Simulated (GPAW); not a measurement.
Runs of GPAW 26.7.0 on ZrB2. The structure is hexagonal, space group P6/mmm (No. 191). The conventional cell has a = 3.170 Å, b = 3.170 Å, c = 3.533 Å, α = 90.00°, β = 90.00°, γ = 120.00°. Zr (site symmetry 6/mmm) has 12 B at 2.54 Å as nearest neighbours. Around B (site symmetry -6m2) lie 3 B at 1.83 Å. 

| task | level | potentials or basis | spin | cell | k mesh | smearing | maxiter | optimizer | fmax | max steps | target pressure | other keys | mesh quality | gap on the mesh (eV) | pressure (GPa) |
| --- | --- | --- | --- | --- | --- | --- | --- | --- | --- | --- | --- | --- | --- | --- | --- |
| relaxation of cell and atoms | rSCAN | GPAW PAW data sets (gpaw-data 1.2.1), pw | off | relaxed to 20 GPa | 7 × 7 × 5 | fermi-dirac 0.05 eV | 150 | LBFGS | 0.01 eV/Å | 100 | 20 GPa | - | not flagged | none | 20.0 |
| density of states | RPBE+D3(BJ) | the program's PAW data sets (release 1.2.1) made for this functional, pw | off | volume scaled by 0.96 | 10 × 10 × 8 | improved-tetrahedron-method | 150 | - | - | - | - | - | not flagged | none | -23.2 |
| relaxation of cell and atoms | AM05 | PAW data sets generated in the run's folder for this functional, pw | off | relaxed | 7 × 7 × 5 | fermi-dirac 0.05 eV | 150 | BFGS | 0.05 eV/Å | 100 | - | - | not flagged | none | 0.2 |
| single point | PBE | GPAW PAW data sets (gpaw-data 1.2.1), pw | off | as given | 5 × 5 × 4 | fermi-dirac 0.05 eV | 75 | - | - | - | - | several, not listed | coarse | none | 0.1 |
| band structure | r2SCAN | GPAW PAW data sets (gpaw-data 1.2.1), pw | SOC, no magnetisation | as given | 7 × 7 × 5 | fermi-dirac 0.05 eV | 150 | - | - | - | - | - | not flagged | - | (a) |

Alike in all rows: cutoff (eV) 800.

Question: Estimate the missing entries.

Answer: (a) 0.6.

Caveats: some runs use coarse meshes; the real-space grid changes only in steps as the cell moves (some runs); the PAW data sets were made with another functional, which shifts forces and pressure a little (some runs); so large a pressure means that the cell lies far from this level's equilibrium, or that cutoff or potentials fall short (some runs); pairwise dispersion overbinds metals, which lowers pressure and volume (some runs); spin-orbit coupling was added after a scalar SCF, so levels and gaps hold it while energy, forces, pressure and moments don't (some runs); this program's spin-orbit splittings come out too wide for heavy elements (some runs).

A k mesh can miss the band edges, and rows without SOC leave out spin-orbit coupling on Zr.

A gap of «none» marks a metal or a gap under the smearing width.

Time and hardware: 5 timed runs behind this (inputs of 3 atoms) needed 11 s to 4.8 min of wall time each (median 97 s), on one thread of Arm Neoverse V1 or Arm Neoverse V2. Of these: PBE single point, 11 s; AM05 cell relaxation, 50 s; r2SCAN band structure, 2.2 min; rSCAN cell relaxation, 4.8 min. This isn't a like-for-like benchmark. The hosts were shared with other jobs, which can slow a run.
